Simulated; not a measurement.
## SrAlGeH: what symmetry allows forces and stress to be

```
Sr Al Ge H
1.0
     4.24531    0.00000    0.00000
    -2.12266    3.61249   -0.00033
     0.00000   -0.00045    4.92013
Sr Al Ge H
1 1 1 1
Direct
  0.32080 0.64160 0.03502
  0.97035 0.94070 0.40475
  0.66780 0.33559 0.56643
  0.04105 0.08211 0.12300
```

All numbers below come from an electronic-structure code, DFT PBEsol, scalar-relativistic, plane waves, PAW.

Plane waves to 420 eV, a k mesh through Γ of 9×9×8 on the computed 4-atom cell and Gaussian smearing (0.05 eV); no spin polarisation.

This distorted cell has space group Cm, with 2 operations.

Q: Without a calculation: in which directions can each atom feel a force?

A: A force must be left unchanged by every operation that keeps its atom in place, so it lies in the space that those operations leave fixed. Atoms that the group maps onto each other feel forces of one size.
```csv
atom,site symmetry,operations at the site,equivalent to atom,allowed force (Cartesian)
Sr1,m,2,1,"in the plane normal to (1.00, 0.00, 0.00)"
Al2,m,2,2,"in the plane normal to (1.00, 0.00, 0.00)"
Ge3,m,2,3,"in the plane normal to (1.00, 0.00, 0.00)"
H4,m,2,4,"in the plane normal to (1.00, 0.00, 0.00)"
```

That leaves 8 independent force components of 12, tied by 2 conditions that the forces sum to zero, so 6 remain. A relaxation in this cell that keeps the symmetry moves the atoms in these directions alone.

Q: And the stress tensor?

A: It must be invariant under the point group, which leaves 4 independent components: xz, xy vanish.

Q: Do the computed values obey this?

A: Yes. Forces (eV/Å):
```
Sr1  0.000  0.918 -1.368
Al2  0.000  1.411  3.892
Ge3  0.000 -1.709 -0.059
H4   0.000 -0.620 -2.465
```

Stress (GPa, compression positive, xx yy zz yz xz xy): 0.41 7.93 6.69 -4.32 0.00 0.00. The program imposes the same operations on density, forces and stress, so this confirms the analysis and is no independent test of the calculation.

Timing: the PBEsol single point behind this (4 atoms in its input) took 21 s on one thread (processor not recorded). The program was a development build.
